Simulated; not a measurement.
The system is SiO2 (Cristobalite).

```
CELL_PARAMETERS angstrom
4.98200 0.00000 0.00000
0.00000 4.98200 0.00000
0.00000 0.00000 6.96300
ATOMIC_POSITIONS crystal
Si 0.79897 0.20103 0.75000
Si 0.70103 0.70103 0.50000
Si 0.20103 0.79897 0.25000
Si 0.29897 0.29897 0.00000
O 0.10347 0.23989 0.82187
O 0.26011 0.60347 0.07187
O 0.89653 0.76011 0.32187
O 0.73989 0.39653 0.57187
O 0.60347 0.26011 0.92813
O 0.76011 0.89653 0.67813
O 0.39653 0.73989 0.42813
O 0.23989 0.10347 0.17813
```

```yaml
Program: an electronic-structure code
Task: relaxation of cell and atoms
Functional: PBE
Potentials_or_basis: built-in PAW
Cutoff: "420 eV (not typed: the program's choice for these potentials)"
k_mesh: 6 × 6 × 4
Occupations: fermi-dirac, width 0.05 eV
Spin: no spin polarisation
```

At the start: volume 14.40 Å³/atom.

Task: How do energy, volume and symmetry change on relaxing?

Result: It ends after 10 steps and the volume is 15.28 Å³/atom (+6.1 %); space group P4_12_12 (No. 92, to 0.05 Å).

The path:
| step | energy change (eV) | largest force (eV/Å) | volume (Å³) |
| --- | --- | --- | --- |
| 1 | 0.0000 | 0.4092 | 172.82 |
| 2 | -0.0775 | 0.2132 | 176.25 |
| 3 | -0.0984 | 0.0156 | 179.94 |
| 4 | -0.0981 | 0.0112 | 180.07 |
| 5 | -0.1284 | 0.0114 | 180.07 |
| 6 | -0.1262 | 0.0138 | 181.26 |
| 7 | -0.1222 | 0.0013 | 182.77 |
| 8 | -0.1315 | 0.0013 | 182.77 |
| 9 | -0.1300 | 0.0009 | 183.32 |
| 10 | -0.1316 | 0.0009 | 183.32 |

Final structure:
```
Si O
1.0
     5.08235    0.00000    0.00000
     0.00000    5.08235    0.00000
     0.00000    0.00000    7.09696
Si O
4 8
Cartesian
  4.0357 1.0466 5.3227
  3.5878 3.5878 3.5485
  1.0466 4.0357 1.7742
  1.4945 1.4945 0.0000
  0.4770 1.2254 5.8591
  1.3158 3.0182 0.5364
  4.6053 3.8570 2.3106
  3.7665 2.0642 4.0849
  3.0182 1.3158 6.5606
  3.8570 4.6053 4.7863
  2.0642 3.7665 3.0121
  1.2254 0.4770 1.2379
```

Caveat: the plane-wave basis is chosen anew once the cell has moved, so the energies of steps on either side of that aren't comparable; the pressure holds a Pulay correction of +0.5 GPa for the finite cutoff.

The PBE cell relaxation behind this (12 atoms in its input) took 78 s (wall time) on 4 threads of Arm Neoverse V1, with a peak memory of 0.56 GiB. Command: `dft run input.yaml --threads 4 --pin off --max-ram 11264MiB --backend cpu --events-out ev --progress --plain --runs-dir out`. The host was shared, so the time is rough. The program was a development build.
